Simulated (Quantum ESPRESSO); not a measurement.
# VSe2 under changes of volume

One of the cells (19.931 Å³/atom); the others are scaled copies at fixed shape and fractional positions:

```
Se V
1.0
     3.35500    0.00000    0.00000
    -1.67750    2.90552    0.00000
     0.00000    0.00000    6.13400
Se V
2 1
Direct
  0.66667 0.33333 0.75000
  0.33333 0.66667 0.25000
  0.00000 0.00000 0.00000
```

* Program: Quantum ESPRESSO 7.5
* Functional: LDA
* Potentials or basis: GBRV 1.5 LDA
* Cutoff: 612 eV
* Density cutoff: 4898 eV
* k mesh: 9 × 9 × 5
* Occupations: fermi-dirac, width 0.05 eV
* Spin: collinear spin, ferromagnetic start
* Starting moments: [0.0, 0.0, 2.0] μB

```csv
volume (Å³/atom),energy over the lowest point (meV/atom),pressure (GPa),moment (μB per cell)
18.736,0.23,1.3,0.00
19.134,0.00,-1.0,0.00
19.533,5.28,-3.1,0.00
19.931,15.45,-5.0,0.00
20.330,29.26,-6.4,0.38
20.729,?,?,?
21.127,66.67,-9.0,0.57
```

Question: What does the run at 20.729 Å³/atom give?

Answer: Energy over the lowest point 46.22 meV/atom; pressure -7.7 GPa; moment 0.50 μB per cell.

Worked out: A Birch-Murnaghan fit of order 3 (a polynomial in V^(-2/3)) to the other rows has its minimum at 18.95 Å³/atom with B0 = V·E''(V) = 114 GPa and B' = 6.8 at fixed shape and positions, which overstates the stiffness. It gives 46.64 meV/atom at 20.729 Å³/atom, against the run's 46.22, and -dE/dV = -7.5 GPa, against -7.7. The moment follows no smooth curve through the other rows.

Energies are extrapolated to zero smearing.

Run times: 7 timed runs behind this (LDA single point; inputs of 3 atoms) needed 65 to 87 s of wall time each (median 73 s), on 2 MPI ranks of Intel Xeon Platinum 8259CL (Skylake/Cascade Lake). Launch command: `OMP_NUM_THREADS=1 mpirun -n 2 pw.x -nk 2 -in pw.in > pw.out`. The hosts were shared, so the times are rough.
